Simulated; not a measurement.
**AlGaAs$_{2}$ at several levels of theory**

One geometry, relaxed with PBE, and single points on it; plane waves with PAW potentials, scalar-relativistic unless the row names spin-orbit coupling. No spin polarisation. Meshes are on the primitive cell of 4 atoms. Gaps are the least over mesh and band path; pressure is positive in compression. Smearing is Gaussian, 0.02 eV.

```
CELL_PARAMETERS angstrom
2.02859 1.17121 6.62391
-2.02859 1.17121 6.62391
0.00000 -2.34241 6.62391
ATOMIC_POSITIONS crystal
Al 0.99973 0.99973 0.99973
Ga 0.50017 0.50017 0.50017
As 0.12464 0.12464 0.12464
As 0.62546 0.62546 0.62546
```

```tsv
level	cutoff (eV)	k mesh	gap (eV)	pressure (GPa)	rough cost with bands (core-min)
PBE	420	12×12×12	0.68	0.0	1.5
```

Task: What do r2SCAN, PBE with spin-orbit coupling, LDA give on the same cell?

Result:
| level | cutoff (eV) | k mesh | gap (eV) | pressure (GPa) | rough cost with bands (core-min) |
| --- | --- | --- | --- | --- | --- |
| r2SCAN | 500 | 12×12×12 | 1.13 | -2.3 | 2.6 |
| PBE with spin-orbit coupling | 420 | 12×12×12 | 0.58 | 0.0 | 1.9 |
| LDA | 420 | 12×12×12 | 0.49 | -4.1 | 1.4 |

Hardware for the timed runs behind this: one thread of AMD EPYC 9R45 (Zen 5). The hosts were shared, and the program was a development build.
